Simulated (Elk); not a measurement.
An Elk run on LiPb with settings drawn from a wide range, so not all are converged; totals and levels move with the basis, and no second program has checked them. Theory: Elk 11.2.3 with local patches, DFT, Wu-Cohen GGA, all-electron APW+lo, Dirac cores, scalar-relativistic bands with second-variational spin-orbit coupling. Elk's input is in atomic units.

Command: `OMP_NUM_THREADS=1 elk` The run took 0.02 s on 1 thread of Arm Neoverse N1, with other jobs on the host, peak memory 0.03 GiB.

```
tasks
  0
  110
  115
  10

xctype
  26

rgkmax
  8.5

gmaxvr
  14

lmaxapw
  8

lmaxo
  5

lmaxi
  3

nrmtscf
  2

nempty
  8

epspot
  1e-06

epsengy
  1e-05

maxscl
  100

swidth
  0.002

stype
  3

lradstp
  4

mixtype
  3

hmaxvr
  6

tforce
  .true.

lorbcnd
  .true.

spinorb
  .true.

sppath
  './'

avec
  6.82856535782 0.00000000000 0.00000000000
  0.00000000000 6.82856535782 0.00000000000
  0.00000000000 0.00000000000 6.82856535782

atoms
  2
  'Li.in'
  1
  0.500000000000 0.500000000000 0.500000000000   0.000 0.000 0.000
  'Pb.in'
  1
  0.000000000000 0.000000000000 0.000000000000   0.000 0.000 0.000

ngridk
  6 6 6

wplot
  120 100 1
  -0.55 0.3
```

Muffin-tin radii in the species files: Pb 2.80, Li 1.80 bohr.

The cell comes from COD entry 1522614, which wasn't checked; take it as a given geometry. It is an old determination, and later ones may differ. The listed cell was then made from it by scaling, straining or moving an atom.

Problem. What does the run give?

Solution. It refused before any iteration.
```
Error(init0): requested spin-polarised run with spin-unpolarised
 exchange-correlation functional
```
